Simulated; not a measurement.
Input and command of a plane-wave DFT calculation:

```yaml
crystal:
  lattice:
    - [0.0, 3.5672467536, 3.5672467536]
    - [3.5672467536, 0.0, 3.5672467536]
    - [3.5672467536, 3.5672467536, 0.0]
  atoms:
    - { symbol: Hf, position: [0.5, 0.5, 0.5] }
    - { symbol: Hf, position: [0.75, 0.75, 0.75] }
    - { symbol: Zn, position: [0.125, 0.125, 0.125] }
    - { symbol: Zn, position: [0.625, 0.125, 0.125] }
    - { symbol: Zn, position: [0.125, 0.125, 0.625] }
    - { symbol: Zn, position: [0.125, 0.625, 0.125] }
basis:
  ecutwfc: 500
kpoints:
  mp_grid: { grid: [8, 8, 8] }
hamiltonian:
  xc: r2scan
scf:
  occupations: { method: gaussian, width: 0.1 }
output:
  forces: true
  stress: true
  eigenvalues: true
```

```bash
dft run input.yaml --threads 1 --pin off --max-ram 2560MiB --backend cpu --events-out ev --progress --plain --runs-dir out
```

Processor: Intel(R) Xeon(R) Platinum 8488C (Sapphire Rapids), 1 thread, on a host shared with other jobs.

Task: How long does it run, and how much memory does it take?

Result: About 15 s on 1 thread of Intel(R) Xeon(R) Platinum 8488C (Sapphire Rapids), on a shared host, peak memory 0.79 GiB. It solves 60 bands at 29 k points (the mesh reduced by the symmetry that the task leaves, which can be less than the crystal's) with about 2277 plane waves, in 9 SCF iterations.
